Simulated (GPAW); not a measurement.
The system is TiGa.

```xyz
2
Lattice="2.7960 0.0000 0.0000 0.0000 2.7960 0.0000 0.0000 0.0000 3.9529" Properties=species:S:1:pos:R:3 pbc="T T T"
Ga    0.0000    0.0000    0.0000
Ti    1.3980    1.3980    1.9764
```

The cell comes from a database or a generator and needn't be the stable form of this composition.

* Program: GPAW 26.7.0
* Task: single point
* Functional: PBE
* Potentials or basis: GPAW PAW data sets (gpaw-data 1.2.1)
* Cutoff: 600 eV
* Basis: pw
* k mesh: 9 × 9 × 7
* Occupations: fermi-dirac, width 0.05 eV
* Spin: no spin polarisation

On this cell: pressure 2.7 GPa; largest force under 0.003 eV/Å; band gap on the k mesh none (metal or under the smearing width).

The same run follows on a disturbed copy (atoms moved at random, drawn with an rms of 0.05 Å):

```xyz
2
Lattice="2.7960 0.0000 0.0000 0.0000 2.7960 0.0000 0.0000 0.0000 3.9529" Properties=species:S:1:pos:R:3 pbc="T T T"
Ga   -0.0161    0.0181   -0.0071
Ti    1.3989    1.4434    1.9938
```

What changes?

The energy (extrapolated to zero smearing) moves by +2.2 meV/atom; pressure 2.8 GPa; largest force 0.223 eV/Å; band gap on the k mesh none (metal or under the smearing width).

Forces in eV/Å, atoms in the order of the input:
```
Ga   0.070  0.112  0.180
Ti  -0.070 -0.112 -0.180
```

Stress tensor (GPa, compression positive):
```
2.83 0.01 0.03
0.01 2.82 0.06
0.03 0.06 2.65
```

Cost: of two timed runs behind this (PBE single point; inputs of 2 atoms), the shorter took 13 s of wall time and the longer 54 s, on one thread of Arm Neoverse V2. The hosts were shared with other jobs.
